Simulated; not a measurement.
Relax this structure to zero stress and force, keeping its symmetry:

```cif
data_structure
_symmetry_space_group_name_H-M 'Pm-3m'
_symmetry_Int_Tables_number 221
_cell_length_a 3.3200
_cell_length_b 3.3200
_cell_length_c 3.3200
_cell_angle_alpha 90.000
_cell_angle_beta 90.000
_cell_angle_gamma 90.000
_cell_volume 36.59
loop_
_atom_site_label
_atom_site_type_symbol
_atom_site_symmetry_multiplicity
_atom_site_Wyckoff_symbol
_atom_site_fract_x
_atom_site_fract_y
_atom_site_fract_z
_atom_site_occupancy
Cd1 Cd 1 b 0.50000 0.50000 0.50000 1
Au1 Au 1 a 0.00000 0.00000 0.00000 1
```

All numbers below come from DFT PBE, scalar-relativistic, plane waves, PAW.

Plane waves to 420 eV, a k mesh through Γ of 12×12×12 on the computed 2-atom cell and Gaussian smearing (0.10 eV); no spin polarisation.

Question: What does it relax to?

Answer: The volume goes up by 1.16 Å³/atom to 19.45 Å³/atom, and the energy falls by 22.2 meV/atom. Final structure:
```cif
data_structure
_symmetry_space_group_name_H-M 'Pm-3m'
_symmetry_Int_Tables_number 221
_cell_length_a 3.3886
_cell_length_b 3.3886
_cell_length_c 3.3886
_cell_angle_alpha 90.000
_cell_angle_beta 90.000
_cell_angle_gamma 90.000
_cell_volume 38.91
loop_
_atom_site_label
_atom_site_type_symbol
_atom_site_symmetry_multiplicity
_atom_site_Wyckoff_symbol
_atom_site_fract_x
_atom_site_fract_y
_atom_site_fract_z
_atom_site_occupancy
Cd1 Cd 1 b 0.50000 0.50000 0.50000 1
Au1 Au 1 a 0.00000 0.00000 0.00000 1
```

Spin–orbit coupling is left out, which can shift energies with elements as heavy as these.

A run of the PBE cell relaxation behind this (2 atoms in its input) took 25 s on one thread of Arm Neoverse V1. The command was `dft run input.yaml --threads 1 --pin off --max-ram 2560MiB --backend cpu --events-out ev --progress --plain --runs-dir out`. The host was shared with other jobs. The program was a development build.
